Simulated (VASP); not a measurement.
Crystal: YSe.

```
CELL_PARAMETERS angstrom
0.00000 2.88480 2.88480
2.88480 0.00000 2.88480
2.88480 2.88480 0.00000
ATOMIC_POSITIONS crystal
Y 0.00000 0.00000 0.00000
Se 0.50000 0.50000 0.50000
```

- Program: VASP 6.6.1
- Task: relaxation of cell and atoms
- Functional: PBE
- Dispersion: D3(BJ)
- Potentials or basis: VASP PAW PBE potentials, release 64 (Y_sv, Se)
- Cutoff: 600 eV
- k mesh: 12 × 12 × 12
- Occupations: gaussian, width 0.1 eV
- Spin: no spin polarisation

At the start: pressure -2.9 GPa; volume 24.01 Å³/atom.

How do energy, volume and symmetry change on relaxing?

Over 3 steps the energy falls by 7.9 meV/atom and the volume is 23.15 Å³/atom (-3.6 %); space group Fm-3m (No. 225, to 0.05 Å).

The path:
```
step  energy change (eV)  largest force (eV/Å)  pressure (GPa)  volume (Å³)
   1              0.0000                0.0000           -2.85        48.02
   2             -0.0071                0.0000            2.41        45.11
   3             -0.0158                0.0000           -0.01        46.31
```

Final structure:
```yaml
crystal:
  lattice:
    - [0.00000, 2.85018, 2.85018]
    - [2.85018, 0.00000, 2.85018]
    - [2.85018, 2.85018, 0.00000]
  atoms:
    - { symbol: Y, position: [0.00000, 0.00000, 0.00000] }
    - { symbol: Se, position: [0.50000, 0.50000, 0.50000] }
```

Caveat: pairwise dispersion overbinds metals, which lowers pressure and volume.

Cost: the PBE+D3(BJ) cell relaxation behind this (2 atoms in its input) took 2 min on one MPI rank of Intel Xeon Platinum 8259CL (Skylake/Cascade Lake). Launch command: `mpirun -np 1 vasp_std > vasp.out`. The host was shared with other jobs, which can slow a run.
